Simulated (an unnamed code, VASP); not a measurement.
SiRu in VASP and in the unnamed code

INCAR

```
PREC = Accurate ; ENCUT = 600
EDIFF = 1E-6 ; ISMEAR = 0
SIGMA = 0.1 ; LREAL = F
LASPH = T ; NELM = 100
ALGO = Normal ; ISIF = 3
LWAVE = F ; LCHARG = F
IBRION = 2 ; NSW = 100
EDIFFG = -0.005
```

Contents of KPOINTS:

```
Automatic mesh
0
Gamma
  14 14 14
```

POSCAR

```
SiRu
1.0
    2.9161240700      0.0000000000      0.0000000000
    0.0000000000      2.9161240700      0.0000000000
    0.0000000000      0.0000000000      2.9161240700
Si Ru
1 1
Direct
    0.5000000000      0.5000000000      0.5000000000
    0.0000000000      0.0000000000      0.0000000000
```

Input for the unnamed code:

```yaml
crystal:
  lattice:
    - [2.91612407, 0.0, 0.0]
    - [0.0, 2.91612407, 0.0]
    - [0.0, 0.0, 2.91612407]
  atoms:
    - { symbol: Si, position: [0.5, 0.5, 0.5] }
    - { symbol: Ru, position: [0.0, 0.0, 0.0] }
basis:
  ecutwfc: 420
kpoints:
  mp_grid: { grid: [14, 14, 14] }
hamiltonian:
  xc: lda
scf:
  occupations: { method: gaussian, width: 0.1 }
output:
  forces: true
  stress: true
  eigenvalues: true
relax:
  adjacent_minimum: "off"
  f_tol: 0.005
  max_steps: 80
  cell: { stress_tol: 0.05 }
```

The cell comes from a database or a generator and needn't be the stable form of this composition.

Alike in both runs: task relaxation of cell and atoms; functional LDA; k mesh 14 × 14 × 14; occupations gaussian, width 0.1 eV; no spin polarisation.

|  | VASP | unnamed code |
| --- | --- | --- |
| version | VASP 6.6.1 | unnamed code |
| potentials or method | VASP PAW LDA potentials, release 64 (Si, Ru_pv) | scalar-relativistic, plane waves, PAW |
| plane-wave cutoff (eV) | 600 | 420 |
| valence electrons in the cell | 18 | 20 |

```tsv
	VASP	unnamed code	unnamed code less VASP
gap on the k mesh at the Fermi level, each at its own relaxed structure (eV)	none	none	-
relaxed volume (Å³/atom)	12.14	12.11	-0.037
relaxed cell length with the largest relative difference (Å)	2.896	2.893	-0.0029
energy change over the relaxation (meV/atom)	-5	-6	-1.3
```

A gap of «none» marks a metal or a gap that the smearing closes. The two sets of potentials don't hold the same shells in valence.

How long it took:

- unnamed code: 12 s of wall time on 1 thread (processor not recorded), started by `dft run input.yaml --threads 1 --pin off --max-ram 2560MiB --backend cpu --events-out ev --progress --plain --runs-dir out`.

Each run was timed once on a shared host, so it is rough. The unnamed code's time covers its whole relaxation, of 5 steps. The unnamed code was a development build. These times show the scale of the cost.
